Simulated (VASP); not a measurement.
# HBr (Fmmm) in VASP: further runs

Runs on HBr. Level: PBE. Tasks: single point.

Everything below comes from runs of VASP 6.6.1. Logs are shortened: lines on timing, memory, paths and dates and some standing lists are left out, and cuts for length are marked.

### 1 Starting point

Symmetry: Fmmm, No. 69, orthorhombic system. Conventional cell: a = 5.555 Å, b = 5.640 Å, c = 6.063 Å, α = 90.00°, β = 90.00°, γ = 90.00°. Br (site symmetry mmm) is surrounded by 6 H at 2.78 to 3.03 Å. H (site symmetry mmm) is surrounded by 6 Br at 2.78 to 3.03 Å.

### 2 Single point, PBE

Contents of INCAR:

```
SYSTEM = HBr
PREC = Accurate
ENCUT = 500
EDIFF = 1E-6
ISMEAR = 0
SIGMA = 0.02
LREAL = .False.
LASPH = .True.
NELM = 100
ALGO = Normal
ISIF = 2
LWAVE = .False.
LCHARG = .False.
GGA = PE
```

Contents of KPOINTS:

```
Automatic mesh
0
Gamma
  4 4 4
  0 0 0
```

Contents of POSCAR:

```
HBr
1.0
    0.0000000000      2.8200000000      3.0315000000
    2.7775000000      0.0000000000      3.0315000000
    2.7775000000      2.8200000000      0.0000000000
Br H
1 1
Direct
    0.5000000000      0.5000000000      0.5000000000
    0.0000000000      0.0000000000      0.0000000000
```

Potentials or basis: VASP PAW PBE potentials, release 64 (Br_GW, H_GW).

Command:

```
> cat potpaw_PBE.64/Br_GW/POTCAR potpaw_PBE.64/H_GW/POTCAR > POTCAR
> mpirun -np 1 vasp_std > vasp.out
```

OUTCAR:

```text
SYSTEM = HBr
   PREC = Accurate
   ENCUT = 500
   EDIFF = 1E-6
   ISMEAR = 0
   LREAL = .False.
   LASPH = .True.
   NELM = 100
   ISIF = 2
   GGA = PE

 ion  position               nearest neighbor table
   1  0.500  0.500  0.500-
   2  0.000  0.000  0.000-

  LATTYP: Found a face centered orthorhombic cell.
 ALAT       =     5.5550000000
 B/A-ratio  =     1.0153015302
 C/A-ratio  =     1.0914491449

  Lattice vectors:

 A1 = (   0.0000000000,   2.8200000000,   3.0315000000)
 A2 = (   2.7775000000,   0.0000000000,   3.0315000000)
 A3 = (   2.7775000000,   2.8200000000,   0.0000000000)

Analysis of symmetry for initial positions (statically):
=====================================================================
 Subroutine PRICEL returns:
 Original cell was already a primitive cell.

 Routine SETGRP: Setting up the symmetry group for a
 face centered orthorhombic supercell.

 Subroutine GETGRP returns: Found  8 space group operations
 (whereof  8 operations were pure point group operations)
 out of a pool of  8 trial point group operations.

The static configuration has the point symmetry D_2h.

Analysis of symmetry for dynamics (positions and initial velocities):
=====================================================================
 Subroutine PRICEL returns:
 Original cell was already a primitive cell.

 Routine SETGRP: Setting up the symmetry group for a
 face centered orthorhombic supercell.

 Subroutine GETGRP returns: Found  8 space group operations
 (whereof  8 operations were pure point group operations)
 out of a pool of  8 trial point group operations.

The dynamic configuration has the point symmetry D_2h.

 Subroutine INISYM returns: Found  8 space group operations
 (whereof  8 operations are pure point group operations),
 and found     1 'primitive' translations

----------------------------------------------------------------------------------------

                                     Primitive cell

  volume of cell :      47.4888

  direct lattice vectors                    reciprocal lattice vectors
     0.000000000  2.820000000  3.031500000    -0.180018002  0.177304965  0.164934851
     2.777500000  0.000000000  3.031500000     0.180018002 -0.177304965  0.164934851
     2.777500000  2.820000000  0.000000000     0.180018002  0.177304965 -0.164934851

  length of vectors
     4.140337215  4.111508057  3.958144294     0.301740015  0.301740015  0.301740015

  position of ions in fractional coordinates (direct lattice)
[... 77 lines left out ...]
   NFREE  =      0    steps in history (QN), initial steepest desc. (CG)
   ISIF   =      2    stress and relaxation
   ISYM   =      2    0-nonsym 1-usesym 2-fastsym
   POTIM  = 0.5000    time-step for ionic-motion
   TEBEG  =    0.0;   TEEND  =   0.0 temperature during run
   PSTRESS=    0.0 pullay stress
   NELECT =       8.0000    total number of electrons
   NUPDOWN=      -1.0000    fix difference up-down
   EMIN   =  10.00;   EMAX   =-10.00  energy-range for DOS
   EFERMI =   0.00;   METHOD = LEGACY
   ISMEAR =     0;   SIGMA  =   0.02  broadening in eV -4-tet -1-fermi 0-gaus
   EFERMI_NEDOS =   21; number of points for ismear=-14 and -15
   IALGO  =     38    algorithm
   IMIX   =      4    mixing-type and parameters
     AMIX     =   0.40;   BMIX     =  1.00
     AMIX_MAG =   1.60;   BMIX_MAG =  1.00
  volume/ion in A,a.u.               =      23.74       160.23
  Fermi-wavevector in a.u.,A,eV,Ry     =   0.904152  1.708599 11.122628  0.817490
  Thomas-Fermi vector in A             =   2.027564
   LORBIT       =      0    0 simple, 1 ext, 2 COOP (PROOUT), +10 PAW based schemes
   GGA     = PE    functional components
   LHFCALC =     F    Hartree Fock is set to
   AEXX    =    0.0000 exact exchange contribution
   IVDW    =     0    specifies the selected vdW correction
   LEPSILON=     F    determine dielectric tensor
   LRPA    =     F    only Hartree local field effects (RPA)
 non-spin polarized calculation
 Gauss-broadening in eV      SIGMA  =   0.02
  energy-cutoff  :      500.00
  volume of cell :       47.49
 maximum number of plane-waves:      1218
   NGX = 15   NGY = 15   NGZ = 15

 number of electron       7.9999999 magnetization

 Free energy of the ion-electron system (eV)
  ---------------------------------------------------
  ext. energy  EPLUGINS =         0.00000000
  ---------------------------------------------------
  free energy    TOTEN  =        -2.64603886 eV

  energy without entropy =       -2.64515778  energy(sigma->0) =       -2.64559832

 E-fermi :  -2.0774     XC(G=0):  -7.5752

 val. band max:       -2.0926420511   @ k =   0.2500   0.0000   0.0000
 cond. band min:      -2.0610323547   @ k =   0.0000   0.0000   0.0000
 fundamental gap:      0.0316096965
 Fermi energy:        -2.0773834315

 k-point     1 :       0.0000    0.0000    0.0000
  band No.  band energies     occupation
      1     -15.3308      2.00000
      2      -2.4556      2.00000
      3      -2.0610      0.24760
      4      -2.0246      0.00019
      5      -1.9390      0.00000
      6       7.9184      0.00000
      7       9.0395      0.00000
      8       9.5778      0.00000
[... 177 lines left out ...]
 k-point    18 :       0.0000    0.5000    0.5000
  band No.  band energies     occupation
      1     -14.8696      2.00000
      2      -3.8987      2.00000
      3      -2.9551      2.00000
      4      -2.6137      2.00000
      5      -2.5390      2.00000
      6       6.3355      0.00000
      7      10.2956      0.00000
      8      11.3347      0.00000

------------------------ aborting loop because EDIFF is reached ----------------------------------------

  FORCE on cell =-STRESS in cart. coord.  units (eV):
  Direction    XX          YY          ZZ          XY          YZ          ZX
  --------------------------------------------------------------------------------------
  -------------------------------------------------------------------------------------
  Total       -2.7565025     -2.3813320     -1.2311781      0.0000000      0.0000000      0.0000000
  in kB      -92.9989907    -80.3414737    -41.5375333      0.0000000      0.0000000      0.0000000
  external PRESSURE =     -71.6259992 kB  Pullay stress =       0.0000000 kB

 VOLUME and BASIS-vectors are now :
 -----------------------------------------------------------------------------
  energy-cutoff  :      500.00
  volume of cell :       47.49
      direct lattice vectors                 reciprocal lattice vectors
     0.000000000  2.820000000  3.031500000    -0.180018002  0.177304965  0.164934851
     2.777500000  0.000000000  3.031500000     0.180018002 -0.177304965  0.164934851
     2.777500000  2.820000000  0.000000000     0.180018002  0.177304965 -0.164934851

 POSITION                                       TOTAL-FORCE (eV/Angst)
 -----------------------------------------------------------------------------------
      2.77750      2.82000      3.03150        -0.000000      0.000000     -0.000000
      0.00000      0.00000      0.00000         0.000000      0.000000      0.000000
 -----------------------------------------------------------------------------------
    total drift:                               -0.000000     -0.000000      0.000000

  FREE ENERGIE OF THE ION-ELECTRON SYSTEM (eV)
  ---------------------------------------------------
  free  energy   TOTEN  =        -2.6460388636 eV

  energy  without entropy=       -2.6451577792  energy(sigma->0) =       -2.64559832
```

stdout:

```text
POSCAR found type information on POSCAR BrH
 POSCAR found :  2 types and       2 ions
 scaLAPACK will be used
 LDA part: xc-table for (Slater+PW92), standard interpolation
 POSCAR, INCAR and KPOINTS ok, starting setup
 FFT: planning ... GRIDC
 FFT: planning ... GRID_SOFT
 FFT: planning ... GRID
 WAVECAR not read
 entering main loop
```

Run time: 8.3 s. Hardware: 1 thread of Intel Xeon Platinum 8259CL at 2.50GHz (Skylake/Cascade Lake), shared host; peak memory 0.16 GiB.

What came out:

| Item | Value |
| --- | --- |
| Free energy | -2.6460 eV |
| Pressure | -7.2 GPa |
| Band gap on the k mesh | none (metal or under the smearing width) |

Caveat: the k mesh is coarse (spacing up to 0.47 Å⁻¹), so the values aren't converged.

### 3 Single point, PBE

INCAR, as its differences from that of step 2:

```diff
@@ -8,3 +8,3 @@
 LASPH = .True.
-NELM = 100
+NELM = 80
 ALGO = Normal
@@ -14 +14,2 @@
 GGA = PE
+NBANDS = 11
```

Contents of KPOINTS:

```
Automatic mesh
0
Gamma
  5 5 5
  0 0 0
```

POSCAR is that of step 2.

Potentials or basis: VASP PAW PBE potentials, release 64 (Br_GW, H_GW).

Command:

```
> cat potpaw_PBE.64/Br_GW/POTCAR potpaw_PBE.64/H_GW/POTCAR > POTCAR
> mpirun -np 1 vasp_std > vasp.out
```

Wall time 6.6 s (1 thread of AMD EPYC 9R45 (Zen 5), shared host); peak memory 0.14 GiB.

It converged, with:

* Free energy: -2.6411 eV
* Pressure: -7.1 GPa
* Band gap on the k mesh: none (metal or under the smearing width)

Stress tensor (GPa, compression positive):
```
-9.41  0.00  0.00
 0.00 -7.90  0.00
 0.00  0.00 -3.95
```

Levels at points of the mesh, in eV from the Fermi level:
| k point | band 1 | band 2 | band 3 | band 4 | band 5 | band 6 | band 7 | band 8 | band 9 |
| --- | --- | --- | --- | --- | --- | --- | --- | --- | --- |
| (0.00, 0.00, 0.00) | -13.27 | -0.45 | 0.00 | 0.03 | 0.11 | 9.94 | 11.08 | 11.62 | 11.72 |

Caveat: the k mesh is coarse (spacing up to 0.38 Å⁻¹), so the values aren't converged.

### 4 The reference run

An earlier run on the cell as given: functional PBE; potentials or basis VASP PAW PBE potentials, release 64 (Br, H); cutoff 520 eV; k mesh 8 × 8 × 8; occupations fermi-dirac, width 0.05 eV; no spin polarisation.

* Pressure: -7.1 GPa
* Band gap on the k mesh: none (metal or under the smearing width)

### 5 The runs side by side

```tsv
potentials or basis	k mesh	cutoff (eV)	smearing	mesh quality	gap on the mesh (eV)	pressure (GPa)
VASP PAW PBE potentials, release 64 (Br_GW, H_GW)	4 × 4 × 4	500	gaussian 0.02 eV	coarse	none	-7.2
VASP PAW PBE potentials, release 64 (Br_GW, H_GW)	5 × 5 × 5	500	gaussian 0.02 eV	coarse	none	-7.1
VASP PAW PBE potentials, release 64 (Br, H)	8 × 8 × 8	520	fermi-dirac 0.05 eV	not flagged	none	-7.1
```

Alike in all rows: task single point; level PBE; no spin polarisation; cell as given.

Caveats: some runs use coarse meshes.

Total energies depend on the potentials used, so only differences within one code and one set of settings carry meaning.
